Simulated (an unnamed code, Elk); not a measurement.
# Where the states of Cs lie

```xyz
1
Lattice="-3.1285 3.1285 3.1285 3.1285 -3.1285 3.1285 3.1285 3.1285 -3.1285" Properties=species:S:1:pos:R:3 pbc="T T T"
Cs    0.0000    0.0000    0.0000
```

Structure from Materials Project entry mp-1 (possibly hypothetical), not relaxed further.

No spin–orbit coupling, which matters for the heavy atoms here.

These are results of DFT, PBE, all-electron APW+lo, Dirac cores, scalar-relativistic bands in Elk 11.2.3 with local patches, not measurements.

Settings: a Γ-centred 8×8×8 k mesh, Fermi–Dirac smearing of 0.0544 eV, R·Kmax = 8 on the mean sphere radius, lmax = 10, no spin polarisation; Elk's stock basis has no local orbital for empty d or f shells, so empty levels can lie too high; the unnamed code's LAPW agrees with Elk's plain run of this crystal in finding no gap (where the two part, Elk's levels and gaps are left out).

States per eV and cell, averaged over 0.4 eV, from -1.7 to 3.9 eV, with energies (bin centres) from the Fermi level; empty bins are left out. The partial columns, the largest 4 alone, are parts inside the muffin-tin spheres by angular momentum, or the part between the spheres (interstitial), summed over atoms of an element.

| E (eV) | total | interstitial | Cs d | Cs p | Cs s |
| --- | --- | --- | --- | --- | --- |
| -1.6 | 0.09 | 0.09 | 0.00 | 0.00 | 0.00 |
| -1.2 | 0.34 | 0.32 | 0.00 | 0.00 | 0.01 |
| -0.8 | 0.59 | 0.55 | 0.00 | 0.01 | 0.02 |
| -0.4 | 0.87 | 0.81 | 0.01 | 0.02 | 0.03 |
| 0.0 | 1.36 | 1.25 | 0.04 | 0.03 | 0.04 |
| 0.4 | 1.41 | 1.29 | 0.06 | 0.03 | 0.03 |
| 0.7 | 2.04 | 1.82 | 0.14 | 0.07 | 0.01 |
| 1.1 | 2.83 | 2.48 | 0.26 | 0.08 | 0.00 |
| 1.5 | 2.85 | 2.40 | 0.40 | 0.04 | 0.01 |
| 1.9 | 2.46 | 2.02 | 0.40 | 0.02 | 0.01 |
| 2.3 | 1.58 | 1.27 | 0.27 | 0.02 | 0.01 |
| 2.7 | 2.67 | 2.10 | 0.50 | 0.03 | 0.03 |
| 3.1 | 3.82 | 2.89 | 0.83 | 0.04 | 0.04 |
| 3.4 | 4.23 | 2.99 | 1.16 | 0.04 | 0.03 |
| 3.8 | 2.96 | 2.05 | 0.84 | 0.03 | 0.03 |

Wall times: unnamed code, 2 s on one thread of Arm Neoverse V2. The hosts were shared, so the times are rough. The unnamed code was a development build.
